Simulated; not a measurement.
## Two states of NbFeO₄

```xyz
12
Lattice="4.9637 0.0000 0.0000 0.0000 5.5753 0.0000 -0.0048 0.0000 4.6108" Properties=species:S:1:pos:R:3 pbc="T T T"
Fe    1.2385    3.7282    2.3054
Fe    3.7204    1.8471    2.3054
Nb    1.2409    1.0169    0.0000
Nb    3.7228    4.5583    0.0000
O     4.5580    0.6467    3.5365
O     2.8828    0.6467    1.0743
O     0.4009    4.9285    1.0743
O     2.0761    4.9285    3.5365
O     2.0713    2.1409    3.4027
O     0.4058    2.1409    1.2080
O     2.8876    3.4344    1.2080
O     4.5532    3.4344    3.4027
```

The numbers come from plane-wave PAW DFT: PBE, with U_eff = 5.37 eV on Fe d, U_eff = 3.0 eV on Nb d (all-electron-ortho-atomic projectors), 420 eV, 4×3×4 Γ-centred k points, fermi-dirac occupations (width 0.0138 eV). Nothing was relaxed.

State A: Fe1 up, Fe2 up (collinear spin). State B: Fe1 down, Fe2 up (collinear spin).

**Question.** Compare the two self-consistent states.

**Answer.** State B is lower by 3.2 meV an atom at zero smearing.

| state | free energy (meV/atom) | largest moment in a small sphere (μB) | net moment (μB/cell) | gap on mesh (eV) | pressure (GPa) | largest force (eV/Å) |
| --- | --- | --- | --- | --- | --- | --- |
| A | 3.2 | 3.90 | 10.00 | 2.27 | 13.8 | 0.92 |
| B | 0.0 | 3.89 | 0.00 | 2.73 | 13.6 | 0.92 |

Origin: a database entry at a rescaled volume. Caveats: atoms or cell far from equilibrium; gaps of Fe, Co and Ni magnets come out low on these datasets; an odd or shifted mesh can miss the band edges, so this level's true gap may be smaller.

Run times: of two timed runs behind this (inputs of 12 atoms), the shorter needed 61 s of wall time and the longer 90 s, on 2 threads of Intel Xeon Platinum 8559C (Emerald Rapids). Launch command: `dft run input.yaml --threads 2 --pin off --max-ram 5120MiB --backend cpu --events-out ev --progress --plain --runs-dir out`. The hosts were shared with other jobs. The program was a development build.
